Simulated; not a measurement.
Al₂O₃, space group R3m: an equation of state with a fit, run with an electronic-structure code, Python API.

`eos.py`
```python
import warnings

import dft as az
import numpy as np

XC = "PBEsol"
SMEARING = "fixed"
CUTOFF_EV = 500
KGRID = (8, 8, 8)

VECTORS = np.array([
    [1.500843, 0.866512, 5.766714],
    [-1.500843, 0.866512, 5.766714],
    [0.0, -1.733025, 5.766714],
])
SITES = [
    ("Al", [0.807061, 0.807061, 0.807061]),
    ("Al", [0.30674, 0.30674, 0.30674]),
    ("O", [0.971827, 0.971827, 0.971827]),
    ("O", [0.417876, 0.417876, 0.417876]),
    ("O", [0.193495, 0.193495, 0.193495]),
]


def make_crystal(cell):
    crystal = az.Crystal(lattice=az.Lattice.of(cell))
    for symbol, position in SITES:
        crystal = crystal.atom(symbol, position)
    return crystal

warnings.simplefilter("ignore", az.DeckWarning)

volumes, energies = [], []
for scale in np.linspace(0.88, 1.12, 7):
    cell = VECTORS * scale ** (1 / 3)
    calculation = (
        make_crystal(cell).calculation()
        .functional(XC)
        .occupations(SMEARING)
        .basis(CUTOFF_EV)
        .kpoints(*KGRID)
    )
    data = calculation.run().report
    volumes.append(abs(np.linalg.det(cell)) / len(SITES))
    energies.append(data["free_energy_ev"] / len(SITES))
    print(f"V = {volumes[-1]:8.4f} A^3/atom  F = {energies[-1]:.5f} eV/atom")

x = np.array(volumes) ** (-2 / 3)
poly = np.polynomial.Polynomial.fit(x, energies, 3).convert()
roots = poly.deriv().roots()
x0 = min((r.real for r in roots if abs(r.imag) < 1e-9 and poly.deriv(2)(r.real) > 0), key=lambda r: abs(r - x.mean()))
v0 = x0 ** -1.5
b0 = 4 / 9 * poly.deriv(2)(x0) * v0 ** (-7 / 3) * 160.21766
b1 = 4 + 2 / 3 * x0 * poly.deriv(3)(x0) / poly.deriv(2)(x0)
print(f"V0 = {v0:.4f} A^3/atom, B0 = {b0:.1f} GPa, dB/dP = {b1:.2f}")
```

Its results, one of them left out:

| V (Å³/atom) | F less the lowest row shown (meV/atom) |
| --- | --- |
| 7.920 | 133.80 |
| 8.280 | 59.67 |
| 8.640 | 16.97 |
| 9.000 | 0.00 |
| 9.360 | 4.14 |
| 9.719 | 25.60 |
| 10.079 | ? |

What is the missing energy at 10.079 Å³ an atom?

A third-order Birch-Murnaghan fit, E = E0 + (9 V0 B0 / 16) [(t - 1)³ B' + (t - 1)² (6 - 4t)] with t = (V0/V)^(2/3), through the 6 rows shown gives V0 = 9.100 Å³, B0 = 224.0 GPa, B' = 3.96 and E0 = -0.79 meV. At V = 10.079 Å³, t = 0.93415, and the fit extrapolates to 61.36 meV. The run gave 61.29 meV, a miss of 0.06 meV.

Shape and fractional positions are held along the curve, so the bulk modulus is an upper value where they are free to relax. This cell is a computed structure, which may not be the phase found in nature. Timing: 30 s on 1 thread of Intel(R) Xeon(R) Processor @ 2.30GHz (shared host), peak memory 0.55 GiB.
